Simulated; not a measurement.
## Field gradients at the nuclei in Na₂Zn₂O₃

The cell is a computed structure from the Materials Project (it need not be an observed phase), taken as it stands.

Space group P4_32_12 (No. 96); a = 6.1572, c = 9.3432 Å.

```csv
site,Wyckoff,site symmetry,x,y,z
Na,8b,1,0.7467,0.5337,0.6469
Zn,8b,1,0.2553,0.4569,0.6143
O17,4a,..2,0.3207,0.6793,0.7500
O18,8b,1,0.2430,0.5134,0.4053
```

One atom of each set is listed.

All values are calculated (DFT, PBE, plane waves and PAW, scalar-relativistic, 420 eV cutoff, Γ-centred 4×4×3 k-points, Fermi–Dirac smearing 0.02 eV), not measured.

V_zz is the principal component of the electric field gradient with the largest magnitude, η = (V_xx − V_yy)/V_zz and C_Q = eQV_zz/h.

Na-23: I = 3/2, Q = 104.0 mb; ⁶⁷Zn: I = 5/2, Q = 122.0 mb; 17O: I = 5/2, Q = -25.58 mb. Q values from Pyykkö, Mol. Phys. 116, 1328 (2018).

Q: Give the quadrupolar parameters of the distinct sites.

A: 

```json
{"site": "Na", "atoms": "8", "first shell": "4 O at 2.28–2.43 Å; also 2 O at 2.93–3.35 Å", "V_xx, V_yy, V_zz (10²¹ V/m²)": "0.63, 0.96, -1.59", "η": "0.21", "C_Q (MHz)": "-4.00"}
{"site": "Zn", "atoms": "8", "first shell": "4 O at 1.91–2.07 Å", "V_xx, V_yy, V_zz (10²¹ V/m²)": "-0.67, -5.56, 6.23", "η": "0.78", "C_Q (MHz)": "18.4"}
{"site": "O17", "atoms": "4", "first shell": "2 Zn at 1.91 Å, 2 Na at 2.28 Å; also 2 Na at 2.93 Å", "V_xx, V_yy, V_zz (10²¹ V/m²)": "-2.65, -5.11, 7.76", "η": "0.32", "C_Q (MHz)": "-4.80"}
{"site": "O18", "atoms": "8", "first shell": "3 Zn at 1.97–2.07 Å, 3 Na at 2.35–2.43 Å", "V_xx, V_yy, V_zz (10²¹ V/m²)": "1.20, 5.11, -6.30", "η": "0.62", "C_Q (MHz)": "3.90"}
```

The run took 2.2 min of wall time (2.2 min of CPU time) and 0.85 GiB at its peak, on 1 thread of Arm Neoverse V1 (aarch64; 8 cores open to the job, memory cap 2.5 GiB, no GPU), a shared host with a load of 0.3 a core.
